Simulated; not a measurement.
## Could GaIr exist in this structure?

Plane-wave DFT with scalar-relativistic PAW potentials. The crystal relaxes under PBE to Pm-3m with a = 3.056 Å, 14.28 Å³/atom. No spin polarisation.

```
Ga Ir
1.0
     3.05641    0.00000    0.00000
     0.00000    3.05641    0.00000
     0.00000    0.00000    3.05641
Ga Ir
1 1
Cartesian
  0.0000 0.0000 0.0000
  1.5282 1.5282 1.5282
```

Test it against the elements, against displacements at the zone centre and against strain.

- Energy over the elements: -0.362 eV/atom (PBE, standard states in the same functional, gases uncorrected)
- Optical modes at Γ: all 3 real, at 179 cm⁻¹ (PBEsol, no gap at this level, so no LO-TO term)
- Least eigenvalue of the elastic tensor: 57 GPa (PBEsol, smearing 0.15 eV on a cell relaxed with it; where the run has no gap this value hangs on mesh and smearing)

It passes all three tests. So it is a local minimum against everything tried and bound against the elements. Modes at other wave vectors, other structures and decomposition into other compounds weren't tested here. The modes and the tensor belong to cells relaxed at their own level (13.78 Å³/atom for the tensor), not to the cell shown; modes and shear constants soften as a cell grows, so the larger cell shown may fail a test that the smaller one passes.

Spin-orbit coupling is left out, which matters for the bands of heavy elements.

Timing: 7 timed runs behind this needed 1.9 to 82 s of wall time each (median 8.1 s), on 1 to 4 threads of AMD EPYC 9R45 (Zen 5) or Arm Neoverse V2 (where recorded). For example: PBE cell relaxation (2 atoms), 1.9 s on 4 threads; PBEsol phonon run, 39 s on one thread; PBEsol elastic-constant run (2 atoms), 82 s on one thread. This isn't a like-for-like benchmark. Some hosts were shared, so the times are rough. The program was a development build.
